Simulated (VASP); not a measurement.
# CuPd (Skaergaardite) under changes of volume

One of the cells (13.605 Å³/atom); the others are scaled copies at fixed shape and fractional positions:

```
CELL_PARAMETERS angstrom
3.00779 0.00000 0.00000
0.00000 3.00779 0.00000
0.00000 0.00000 3.00779
ATOMIC_POSITIONS crystal
Pd 0.50000 0.50000 0.50000
Cu 0.00000 0.00000 0.00000
```

| Quantity | Value |
| --- | --- |
| Program | VASP 6.6.1 |
| Functional | PBE |
| Potentials or basis | VASP PAW PBE potentials, release 64 (Pd, Cu) |
| Cutoff | 520 eV |
| k mesh | 9 × 9 × 9 |
| Occupations | fermi-dirac, width 0.05 eV |
| Spin | no spin polarisation |

```tsv
volume (Å³/atom)	energy over the lowest point (meV/atom)	pressure (GPa)
12.538	57.76	17.3
12.805	32.91	12.6
13.072	15.57	8.3
13.605	0.00	1.2
13.872	0.31	-1.7
14.139	?	?
```

**Question.** What does the run at 14.139 Å³/atom give?

**Answer.** Energy over the lowest point 5.20 meV/atom; pressure -4.3 GPa.

Worked out: A Birch-Murnaghan fit of order 3 (a polynomial in V^(-2/3)) to the other rows has its minimum at 13.72 Å³/atom with B0 = V·E''(V) = 151 GPa and B' = 5.3. It gives 5.20 meV/atom at 14.139 Å³/atom, against the run's 5.20, and -dE/dV = -4.2 GPa, against -4.3.

Energies are extrapolated to zero smearing.

Timing: 6 timed runs behind this (PBE equation of state; inputs of 2 atoms) took 10 to 18 s of wall time each (median 11 s), on one MPI rank of Intel Xeon Platinum 8488C (Sapphire Rapids). Launch command: `mpirun -np 1 vasp_std > vasp.out`. The hosts were shared with other jobs.
